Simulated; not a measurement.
# Ca2Bi, one cell by several methods

```
Ca Bi
1.0
    -2.36000    2.36000    8.27000
     2.36000   -2.36000    8.27000
     2.36000    2.36000   -8.27000
Ca Bi
4 2
Direct
  0.50000 0.00000 0.50000
  0.00000 0.50000 0.50000
  0.33400 0.33400 0.00000
  0.66600 0.66600 0.00000
  0.14000 0.14000 0.00000
  0.86000 0.86000 0.00000
```

Atom numbers follow the list: Ca1, Ca2, Ca3, Ca4, Bi5, Bi6.

The cell is COD entry 9008354, as deposited and not checked against the literature; nothing was relaxed.

No spin–orbit coupling, which matters for the heavy atoms here.

All numbers are computed: DFT, PBE, PAW with the program's default frozen-core files, scalar-relativistic; DFT, PBE, all-electron PAW with datasets made for the crystal, scalar-relativistic; DFT, PBE, all-electron LAPW, scalar-relativistic.

For PAW: a Γ-centred 8×8×10 k mesh, Fermi–Dirac smearing of 0.03 eV, cutoff 420 eV, no spin polarisation; this mesh doesn't keep the crystal's whole symmetry, which leaves small spurious terms. The crystal-made all-electron datasets (AE datasets) take a cutoff of 240 eV at this cell. LAPW targets a basis error of 1 meV/atom. The runs share mesh, smearing and spin set-up. Plane-wave (PAW) pressures include the program's estimate of the Pulay term.

Stress and pressure are positive in compression.

Levels count from the Fermi level.

```csv
quantity,PAW,AE datasets,LAPW
pressure (GPa),3.34,3.33,3.34
stress xx (GPa),3.28,3.27,3.28
stress zz (GPa),3.46,3.45,3.45
"force on Ca3, z (eV/Å)",-0.474,-0.474,-0.474
"force on Bi5, z (eV/Å)",-0.087,-0.087,-0.087
highest filled level at N (eV),-0.383,-0.383,-0.383
lowest empty level at N (eV),1.198,1.199,1.199
highest filled level at Γ (eV),-0.741,-0.742,-0.741
lowest empty level at Γ (eV),0.797,0.798,0.798
highest filled level at S0 (eV),-0.436,-0.436,-0.436
lowest empty level at S0 (eV),1.171,1.172,1.172
```

PAW's pressure differs from the LAPW value by about 0.01 GPa or less. Datasets made for the crystal and LAPW share parts of one code, so their agreement isn't an independent check.

Run times: 3 timed runs behind this (inputs of 6 atoms) took 69 s to 2.7 min of wall time each, on 2 threads (processor not recorded). The program was a development build.
